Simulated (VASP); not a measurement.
Runs of VASP 6.6.1 on MnPt. The structure is tetragonal, space group P4/mmm (No. 123). Conventional cell: a = 2.830 Å, b = 2.830 Å, c = 3.660 Å, α = 90.00°, β = 90.00°, γ = 90.00°. Around Pt (site symmetry 4/mmm) lie 8 Mn at 2.71 Å and 4 Pt at 2.83 Å. Around Mn (site symmetry 4/mmm) lie 8 Pt at 2.71 Å and 4 Mn at 2.83 Å. 

```tsv
task	level	cell	cutoff (eV)	smearing	gap on the mesh (eV)	pressure (GPa)	moment (μB)	relaxed volume (Å³/atom)
relaxation of cell and atoms	revPBE+D4	relaxed	600	fermi-dirac 0.05 eV	none	0.0	4.43	(a)
relaxation of cell and atoms	revPBE+D3	relaxed	600	fermi-dirac 0.05 eV	none	0.0	(c)	14.69
single point	PBE	as given	520	gaussian 0.026 eV	none	4.5	4.18	-
relaxation of cell and atoms	PBEsol+D4	relaxed	600	fermi-dirac 0.05 eV	none	0.0	4.30	(b)
relaxation of cell and atoms	PBEsol+rVV10	relaxed	600	fermi-dirac 0.05 eV	none	0.0	4.34	14.39
```

Alike in all rows: potentials or basis VASP PAW PBE potentials, release 64 (Pt, Mn_pv); spin collinear, ferromagnetic start; k mesh 9 × 9 × 7.

Task: Estimate the missing entries.

Result: (a) 14.72; (b) 14.21; (c) 4.39.

Caveats: the PAW data sets were made with another functional, which shifts forces and pressure a little (some runs); pairwise dispersion overbinds metals, which lowers pressure and volume (some runs).

A k mesh can miss the band edges, and the runs leave out spin-orbit coupling on Pt.

A gap of «none» marks a metal or a gap under the smearing width.

Time and hardware: 5 timed runs behind this (inputs of 2 atoms) took 40 s to 9 min of wall time each (median 5.7 min), on one MPI rank of Intel Xeon 6975P-C (Granite Rapids). Among them: PBE single point, 40 s; revPBE+D3 cell relaxation, 3.9 min; revPBE+D4 cell relaxation, 5.7 min; PBEsol+D4 cell relaxation, 9 min. The times give a sense of scale, and aren't a controlled comparison. The hosts were shared, so the times are rough.
